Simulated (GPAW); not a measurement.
Crystal: Ti3Nb.

```
CELL_PARAMETERS angstrom
4.13343 0.00000 0.00000
0.00000 4.13343 0.00000
0.00000 0.00000 4.13343
ATOMIC_POSITIONS crystal
Nb 0.00000 0.00000 0.00000
Ti 0.50000 0.50000 0.00000
Ti 0.50000 0.00000 0.50000
Ti 0.00000 0.50000 0.50000
```

The cell comes from a database or a generator and needn't be the stable form of this composition.

```yaml
Program: GPAW 26.7.0
Task: single point
Functional: PBEsol
Potentials_or_basis: PAW data sets generated in the run's folder for this functional
Cutoff: 600 eV
Basis: pw
k_mesh: 7 × 7 × 7
Occupations: fermi-dirac, width 0.05 eV
Spin: no spin polarisation
```

On this cell: pressure -5.4 GPa; largest force zero by symmetry; band gap on the k mesh none (metal or under the smearing width).

The same run follows on a disturbed copy (atoms moved at random, drawn with an rms of 0.05 Å):

```xyz
4
Lattice="4.1334 0.0000 0.0000 0.0000 4.1334 0.0000 0.0000 0.0000 4.1334" Properties=species:S:1:pos:R:3 pbc="T T T"
Nb   -0.0398    0.0584    0.0514
Ti    2.0204    2.0302   -0.0045
Ti    2.0632   -0.0343    2.0460
Ti   -0.0519    2.1032    2.0620
```

Question: What changes?

Answer: The energy (extrapolated to zero smearing) moves by +10.2 meV/atom; pressure -5.2 GPa; largest force 0.575 eV/Å; band gap on the k mesh none (metal or under the smearing width).

Forces on the atoms (eV/Å):
```
Nb   0.099 -0.383 -0.418
Ti  -0.007  0.294 -0.050
Ti  -0.230  0.173  0.272
Ti   0.137 -0.084  0.196
```

Stress tensor (GPa, compression positive):
```
-4.97 -0.03  0.02
-0.03 -5.05  0.04
 0.02  0.04 -5.50
```

Timing: of two timed runs behind this (PBEsol single point; inputs of 4 atoms), the shorter needed 75 s of wall time and the longer 12 min, on one thread of Intel Xeon at 2.5 GHz (Skylake/Cascade Lake). The hosts were shared, so the times are rough.
